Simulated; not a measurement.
# ZrAu2: a relaxation, part 2 of 2

Aim: relax the cell and atoms of ZrAu2.

DFT LDA, scalar-relativistic, plane waves, PAW. Earlier steps stand in the parts before.

## (4) The relaxation

Input file input.yaml:

```yaml
crystal:
  lattice:
    - [-1.7583091211, 1.7583091211, 4.3298105708]
    - [1.7583091211, -1.7583091211, 4.3298105708]
    - [1.7583091211, 1.7583091211, -4.3298105708]
  atoms:
    - { symbol: Zr, position: [0.0, 0.0, 0.0] }
    - { symbol: Au, position: [0.668860369, 0.668860369, 0.0] }
    - { symbol: Au, position: [0.331139631, 0.331139631, 0.0] }
basis:
  ecutwfc: 420
kpoints:
  mp_grid: { grid: [16, 16, 16] }
hamiltonian:
  xc: lda
scf:
  occupations: { method: gaussian, width: 0.1 }
output:
  forces: true
  stress: true
  eigenvalues: true
relax:
  adjacent_minimum: "off"
  f_tol: 0.005
  max_steps: 80
  cell: { stress_tol: 0.05 }
```

The program printed:

```text
Warning: RAYON_NUM_THREADS=1 ignored (pool sized by the plan → 1); use --threads N
basis.fft_grid_basis auto: the FFT boxes are laid along the combinations [[1, 0, 1], [0, 1, 1], [0, 0, 1]] of the cell's own vectors, 3.517, 3.517 and 4.993 Å long. The dense box has 24×24×36 points. Along the cell's own vectors, as sized, it would have 36×36×36, 2.25 times as many. Of the 16 symmetry operations that the crystal satisfies within crystal.symmetry.tolerance (time reversal apart; of a slab, those that keep its plane) the dense box along the cell's own vectors carries 16, and the one as laid loses 12 of those. basis.fft_grid_basis: typed keeps the cell's own vectors: state it where this run's energies or levels are differenced outside the engine with another run's, or held beside a run that keeps those vectors.
Engine: dft, aarch64-unknown-linux-gnu
Pseudopotentials: kind: paw
Pseudopotential: Zr, paw, valence charge 12, recommended cutoff 420 eV (normal), Zr.paw
Pseudopotential: Au, paw, valence charge 19, recommended cutoff 420 eV (normal), Au.paw
Functional definition: SPW92
  exchange = slater_x
  correlation = pw_c
Crystal: 3 atoms, lattice volume = 53.545 Å³
Basis set: ecut = 420 eV, 1055 PW (Γ), FFT grids on a1+a3, a2+a3, a3
Bands: 30, of which v1, the nominal top of the filled ones, is band 25 counted from 1 (24 counted from 0)
Symmetry: 16 space group operations
Space group: I4/mmm (ITA 139), of the structure as read, at distance tolerance 3.8e-5 Å
k-points: 349 of 4096
Non-local potential: Zr, projectors of the file, l = 0: 3, l = 1: 2, l = 2: 2, l = 3: 2
Non-local potential: Au, projectors of the file, l = 0: 3, l = 1: 2, l = 2: 2, l = 3: 1
PAW form: soft (Blöchl's): semilocal exchange-correlation on the pseudo side does not see the compensation charge
PAW frozen core: Zr, regenerated for the run's functional, and the local potential with it (the file was generated under x = pbe(κ = 0.804, μ = 0.2195149727645171), c = pbe(β = 0.06672455060314922))
PAW frozen core: Au, regenerated for the run's functional, and the local potential with it (the file was generated under x = pbe(κ = 0.804, μ = 0.2195149727645171), c = pbe(β = 0.06672455060314922))
PAW one-centre angular grid: Zr, 590 points (default); XC on 64 Gauss nodes
PAW one-centre angular grid: Au, 590 points (default); XC on 64 Gauss nodes
Initial density: superposition of atomic densities (neutral atoms: chi_scale 0, normalization atom), corrected by the library's trained network
Initial wavefunctions: pseudopotential atomic-orbital guess
Functional: x = slater, c = lda
SCF iter   1: F=—  HF=-29809.388293 eV  |F-HF|=—  |Δ(HF+E_count)|=         —  Δρ=8.88e-3  dr2=3.90e-2  ethr=1.77e-3  ⟨swp⟩=4.3  Hψ=34737  notcnv=0
preconditioner: auto → Kerker (q_TF=auto, 2.697 Å⁻¹)  [metal: Δε(μ)=0.006 eV  Ē_g=11.404 eV  σ=0.100 eV  W_gap=0.04  n_scr=14 (ndim 8)  ℏωp=28.7 eV  f_vac=0.000  D(μ)=1.49/eV (n_scr^D=10)]
SCF iter   2: F=—  HF=-29809.383243 eV  |F-HF|=—  |Δ(HF+E_count)|=   5.05e-3  Δρ=4.56e-3  dr2=9.18e-3  ethr=7.80e-5  ⟨swp⟩=1.0  Hψ=13262  notcnv=0
SCF iter   3: F=—  HF=-29809.381302 eV  |F-HF|=—  |Δ(HF+E_count)|=   1.94e-3  Δρ=1.01e-3  dr2=7.74e-4  ethr=1.84e-5  ⟨swp⟩=2.0  Hψ=13501  notcnv=0
SCF iter   4: F=—  HF=-29809.381142 eV  |F-HF|=—  |Δ(HF+E_count)|=   1.60e-4  Δρ=2.78e-4  dr2=4.34e-5  ethr=1.55e-6  ⟨swp⟩=2.3  Hψ=14045  notcnv=0
SCF iter   5: F=—  HF=-29809.381130 eV  |F-HF|=—  |Δ(HF+E_count)|=   1.29e-5  Δρ=5.72e-5  dr2=2.31e-6  ethr=8.68e-8  ⟨swp⟩=2.0  Hψ=14576  notcnv=0
SCF iter   6: F=-29809.381129 eV  HF=-29809.381129 eV  |F-HF|=3.83e-8  |Δ(HF+E_count)|=   3.69e-7  Δρ=1.13e-5  dr2=7.33e-8  ethr=2.00e-10  ⟨swp⟩=5.4  Hψ=46621  notcnv=0
SCF 1 converged in 6 iterations: F = -29809.381129 eV  dr2 = 7.33e-8
relax step   1: F+E_penalty+E_count = -29809.38112912 eV  Δ(F+E_penalty+E_count) = +0.000e0 eV  max|allowed force component| = 5.110e-3 eV/Å  Δτ_max = 0.0000 Å  P = -0.077 GPa  Ω = 53.545 Å³  (6 SCF iters, dr2 threshold 1.00e-7 eV, accepted)
Crystal: 3 atoms, lattice volume = 53.460 Å³
Basis set: ecut = 420 eV, 1047 PW (Γ), FFT grids on a1+a3, a2+a3, a3
Initial density: handed on by an earlier stage of this run
Initial wavefunctions: those handed on with the density
iter 1 solved again at ethr=3.36e-7 eV; its pass at ethr=3.10e-3 eV (dr2=1.68e-4 eV) is discarded
SCF iter   1: F=—  HF=-29809.381154 eV  |F-HF|=—  |Δ(HF+E_count)|=         —  Δρ=4.31e-4  dr2=1.91e-4  ethr=3.36e-7  ⟨swp⟩=2.3  Hψ=42524  notcnv=0
preconditioner: auto → Kerker (q_TF=auto, 2.698 Å⁻¹)  [metal: Δε(μ)=0.003 eV  Ē_g=11.450 eV  σ=0.100 eV  W_gap=0.02  n_scr=14 (ndim 8)  ℏωp=28.7 eV  f_vac=0.000  D(μ)=1.59/eV (n_scr^D=10)]
SCF iter   2: F=—  HF=-29809.381119 eV  |F-HF|=—  |Δ(HF+E_count)|=   3.55e-5  Δρ=1.74e-4  dr2=2.36e-5  ethr=3.36e-7  ⟨swp⟩=2.2  Hψ=13102  notcnv=0
SCF iter   3: F=—  HF=-29809.381110 eV  |F-HF|=—  |Δ(HF+E_count)|=   8.69e-6  Δρ=5.98e-5  dr2=1.75e-6  ethr=4.71e-8  ⟨swp⟩=2.0  Hψ=12569  notcnv=0
SCF iter   4: F=—  HF=-29809.381110 eV  |F-HF|=—  |Δ(HF+E_count)|=   4.09e-7  Δρ=9.98e-6  dr2=4.80e-8  ethr=3.50e-9  ⟨swp⟩=2.1  Hψ=16887  notcnv=0
SCF iter   5: F=-29809.381110 eV  HF=-29809.381110 eV  |F-HF|=6.49e-9  |Δ(HF+E_count)|=   1.34e-8  Δρ=3.14e-6  dr2=8.74e-9  ethr=6.70e-11  ⟨swp⟩=4.0  Hψ=33896  notcnv=0
SCF 2 converged in 5 iterations: F = -29809.381110 eV  dr2 = 8.74e-9
relax step   2: F+E_penalty+E_count = -29809.38110965 eV  Δ(F+E_penalty+E_count) = +1.947e-5 eV  max|allowed force component| = 9.238e-3 eV/Å  Δτ_max = 0.0011 Å  P = +0.225 GPa  Ω = 53.460 Å³  energy of the carried Pulay correction = +2.319e-5 eV  (5 SCF iters, dr2 threshold 3.35e-8 eV, rejected (line search))
Crystal: 3 atoms, lattice volume = 53.525 Å³
iter 1 solved again at ethr=1.99e-7 eV; its pass at ethr=3.10e-3 eV (dr2=9.95e-5 eV) is discarded
SCF iter   1: F=—  HF=-29809.381171 eV  |F-HF|=—  |Δ(HF+E_count)|=         —  Δρ=3.15e-4  dr2=1.14e-4  ethr=1.99e-7  ⟨swp⟩=2.2  Hψ=44358  notcnv=0
preconditioner: auto → Kerker (q_TF=auto, 2.697 Å⁻¹)  [metal: Δε(μ)=0.005 eV  Ē_g=11.450 eV  σ=0.100 eV  W_gap=0.03  n_scr=14 (ndim 8)  ℏωp=28.7 eV  f_vac=0.000  D(μ)=1.60/eV (n_scr^D=10)]
SCF iter   2: F=—  HF=-29809.381154 eV  |F-HF|=—  |Δ(HF+E_count)|=   1.71e-5  Δρ=1.20e-4  dr2=1.34e-5  ethr=1.99e-7  ⟨swp⟩=2.2  Hψ=12710  notcnv=0
SCF iter   3: F=—  HF=-29809.381148 eV  |F-HF|=—  |Δ(HF+E_count)|=   5.98e-6  Δρ=4.27e-5  dr2=1.14e-6  ethr=2.69e-8  ⟨swp⟩=2.0  Hψ=11705  notcnv=0
SCF iter   4: F=—  HF=-29809.381144 eV  |F-HF|=—  |Δ(HF+E_count)|=   3.63e-6  Δρ=9.45e-6  dr2=4.70e-8  ethr=2.27e-9  ⟨swp⟩=2.2  Hψ=15728  notcnv=0
SCF iter   5: F=—  HF=-29809.381144 eV  |F-HF|=—  |Δ(HF+E_count)|=   1.37e-8  Δρ=3.12e-6  dr2=8.25e-9  ethr=9.40e-11  ⟨swp⟩=2.0  Hψ=18346  notcnv=0
SCF iter   6: F=—  HF=-29809.381144 eV  |F-HF|=—  |Δ(HF+E_count)|=   1.49e-9  Δρ=4.44e-7  dr2=1.76e-10  ethr=1.65e-11  ⟨swp⟩=2.4  Hψ=16353  notcnv=0
SCF iter   7: F=-29809.381144 eV  HF=-29809.381144 eV  |F-HF|=0.00e0  |Δ(HF+E_count)|=  2.91e-11  Δρ=1.29e-7  dr2=1.16e-11  ethr=1.00e-12  ⟨swp⟩=6.0  Hψ=48681  notcnv=0
SCF 3 converged in 7 iterations: F = -29809.381144 eV  dr2 = 1.16e-11
relax step   3: F+E_penalty+E_count = -29809.38114388 eV  Δ(F+E_penalty+E_count) = -1.476e-5 eV  max|allowed force component| = 8.582e-4 eV/Å  Δτ_max = 0.0005 Å  P = -0.003 GPa  Ω = 53.525 Å³  energy of the carried Pulay correction = +5.328e-6 eV  (7 SCF iters, accepted)
Initial wavefunctions: pseudopotential atomic-orbital guess (no wavefunctions were taken with the density)
iter 1 solved again at ethr=8.90e-9 eV; its pass at ethr=3.10e-3 eV (dr2=4.45e-6 eV) is discarded
SCF iter   1: F=—  HF=-29809.381140 eV  |F-HF|=—  |Δ(HF+E_count)|=         —  Δρ=6.33e-7  dr2=7.47e-11  ethr=8.90e-9  ⟨swp⟩=3.6  Hψ=66822  notcnv=0
eigensolver tolerance schedule: the retry pair's looser diagonalisation over-reported the residual by 59601.66 of it (diagonalisation noise at 0.21 of the residual, at the tolerance the schedule requests for it); recorded, not acted on — ethr = c·dr2/N_el stays at c = 1.0e-1
preconditioner: auto → Kerker (q_TF=auto, 2.697 Å⁻¹)  [metal: Δε(μ)=0.002 eV  Ē_g=11.446 eV  σ=0.100 eV  W_gap=0.01  n_scr=14 (ndim 8)  ℏωp=28.7 eV  f_vac=0.000  D(μ)=1.59/eV (n_scr^D=10)]
SCF iter   2: F=-29809.381140 eV  HF=-29809.381140 eV  |F-HF|=0.00e0  |Δ(HF+E_count)|=   2.21e-8  Δρ=3.02e-7  dr2=8.90e-12  ethr=1.00e-12  ⟨swp⟩=6.3  Hψ=69586  notcnv=0
SCF 4 converged in 2 iterations: F = -29809.381140 eV  dr2 = 8.90e-12
relax step   4: F+E_penalty+E_count = -29809.38113998 eV  Δ(F+E_penalty+E_count) = +3.906e-6 eV  max|allowed force component| = 8.589e-4 eV/Å  Δτ_max = 0.0000 Å  P = -0.003 GPa  Ω = 53.525 Å³  stress off target by 3.43e-3 GPa  SCF on the basis re-selected at this cell (its energy is not comparable with the rows above)  (2 SCF iters)
basis re-selected at this cell: Δ(F+E_penalty+E_count) = +3.906e-6 eV, ΔP = -0.000 GPa vs the last step (what re-selecting the basis moved, of the pressure what is left beyond the Pulay correction that the steps carried, after the strain that the cell walked since its last selection, with what the two solves' SCF thresholds leave and, on support functions, any second-order correction that the steps lacked; it is no measure of the basis error at this ecutwfc). This SCF's stress stands 3.43e-3 GPa from its target on what of the cell is left free (relax.cell.stress_tol is 5.00e-2 GPa) and its largest allowed force component is 8.59e-4 eV/Å (relax.f_tol is 5.00e-3 eV/Å): within both
SCF converged after 2 iterations
Free energy (F): -29809.381140 eV
Harris-Foulkes:  -29809.381140 eV  (|F-HF|=0.00e0)
Internal energy: -29809.373176 eV  (E = F + TS)
E sigma→0 (E₀):  -29809.377158 eV
Entropy (-TS):   -0.007964 eV (-2.655 meV/atom)
Fermi energy:    19.860148 eV
--- Per-component energies (eV) ---
  E_band       = -527.011094
  E_kinetic    = 1546.136499
  E_local      = -4319.441822  (includes V_loc(G=0)·N_el)
  E_nonlocal   = 239.766256
  E_hartree    = 1783.125218
  E_xc         = -617.777018
  E_vxc        = -745.686419  (∫ρ·V_xc dr)
  E_paw        = -21692.990635  (= ΣΔE_a)
  E_vpaw       = -814.038575  (= ΣTr[D̂ρ^β])
  E_aug_tail   = 0.002625  (compensation charges beyond the density's cutoff)
  E_ewald      = -6749.610135
  E_core_change = 1.415836  (= ΣΔE_core)
  E_smearing   = -0.007964  (= −TS)
  E_closure    = 0.000000  (closes the sum)
  Σ components = -29809.381140   (vs F -29809.381140, Δ=0.00e0)
--- Forces (eV/Å), atoms counted from 1 ---
  atom   1  Zr    -0.00000000     0.00000000     0.00000000
  atom   2  Au     0.00000000    -0.00000000     0.00085890
  atom   3  Au     0.00000000     0.00000000    -0.00085890
  max |Σ_I F_I| component: 3.25e-19 eV/Å
--- Stress (GPa, compression-positive) ---
       -0.003426       0.000000       0.000000
        0.000000      -0.003426       0.000000
        0.000000       0.000000      -0.002680
  P = ⅓ Tr σ = -0.0032 GPa (-0.032 kbar)
--- Band table (eV; the first three rows and the last of 349) ---
  k-point 0: bands = ["-86.9843", "-86.9735", "-38.3878", "-38.2937", "-38.2766", "-38.2766", "-38.1972", "-38.1972", "-29.6192", "-7.7657", "-7.6068", "-7.6068", "10.1801", "13.1012", "13.7390", "13.8954", "14.0489", "14.4255", "14.5892", "14.5892", "14.8273", "14.8273", "16.0656", "17.6846", "19.8895", "20.1004", "20.1004", "21.4497", "22.4770", "26.7094"]
  k-point 1: bands = ["-86.9841", "-86.9737", "-38.3876", "-38.2996", "-38.2774", "-38.2683", "-38.2005", "-38.1972", "-29.6179", "-7.7636", "-7.6161", "-7.6148", "10.3071", "13.1351", "13.7228", "13.8809", "14.0016", "14.3323", "14.5690", "14.5927", "14.7949", "14.9689", "16.0207", "17.7733", "19.8759", "19.9114", "20.0490", "22.0393", "22.4459", "26.7560"]
  k-point 2: bands = ["-86.9836", "-86.9741", "-38.3868", "-38.3073", "-38.2795", "-38.2535", "-38.2100", "-38.1969", "-29.6142", "-7.7577", "-7.6415", "-7.6373", "10.6657", "13.2347", "13.5658", "13.8077", "14.0260", "14.2091", "14.5096", "14.6050", "14.7130", "15.2201", "15.9904", "17.9944", "19.6562", "19.8888", "19.9989", "22.2758", "23.2362", "26.4919"]
  k-point 348: bands = ["-86.9827", "-86.9751", "-38.3448", "-38.3381", "-38.2811", "-38.2811", "-38.1928", "-38.1928", "-29.6154", "-7.7899", "-7.6032", "-7.6032", "11.9530", "12.4712", "12.5664", "13.4878", "14.0164", "14.0164", "14.0235", "15.1986", "15.1986", "15.2913", "15.6155", "16.4082", "19.6797", "21.9647", "21.9647", "22.0893", "22.6536", "24.1168"]
--- Relaxed structure (3 steps of the walk, 2 accepted, 1 SCFs on fresh bases) ---
  F+E_penalty+E_count = -29809.38113998 eV   max|allowed force component| = 8.589e-4 eV/Å   (the final SCF, on the basis selected at the relaxed cell)
  cell:  # Å, volume = 53.5255 Å³
    - [-1.758295956815516, 1.758295956815516, 4.328294069428133]
    - [1.758295956815516, -1.758295956815516, 4.328294069428133]
    - [1.758295956815516, 1.758295956815516, -4.328294069428133]
  atoms:
    - { symbol: Zr, position: [-6.260101653160666e-21, -6.2601016531606685e-21, -3.779461368255462e-36] }
    - { symbol: Au, position: [0.6688045002587946, 0.6688045002587946, -5.283308431295312e-35] }
    - { symbol: Au, position: [0.3311954997412053, 0.3311954997412053, -2.7928205864984683e-35] }
```

Run time: 98 s. Hardware: 1 thread of an Arm CPU, shared host; peak memory 0.65 GiB.

Relaxation path:

```csv
step,E - E(step 1) (eV/cell),largest force component (eV/Å),pressure (GPa),volume (Å³)
1,0.0000,0.0051,-0.08,53.55
2,0.0000,0.0092,0.22,53.46
3,0.0000,0.0009,0.00,53.53
4,0.0000,0.0009,0.00,53.53
```

Step 1 is the start. Step 4 repeats the geometry before it on a plane-wave basis chosen anew for that cell, so its energy need not be comparable with the rows above.

Lengths and angles in the start's conventional setting:

|  | before | after | change |
| --- | --- | --- | --- |
| a (Å) | 3.517 | 3.517 | 0.0 % |
| b (Å) | 3.517 | 3.517 | 0.0 % |
| c (Å) | 8.660 | 8.657 | 0.0 % |
| volume (Å³/atom) | 17.85 | 17.84 | 0.0 % |
| shortest distance (Å) | 2.856 | 2.856 | 0.0 % |
| space group (0.01 Å) | I4/mmm | I4/mmm | same |

The run keeps the 16 symmetry operations of the start, so it could not have lowered the symmetry.

## (5) Results

This closing draws on all 2 parts. Changes of volume or cell count from the first structure of part 1.

| quantity | value |
| --- | --- |
| relaxed cell (conventional) | a = 3.517 Å, b = 3.517 Å, c = 8.657 Å, α = 90.00°, β = 90.00°, γ = 90.00° |
| space group (0.01 Å) | I4/mmm (No. 139) |
| volume | 17.84 Å³/atom |
| formation energy (elements from runs with the same settings, not shown) | -0.67 eV/atom |
| gap on the mesh | none (metal) |

In words: The cell shrank by 4.9 % in volume on relaxing. Spin-orbit coupling is left out for Au.
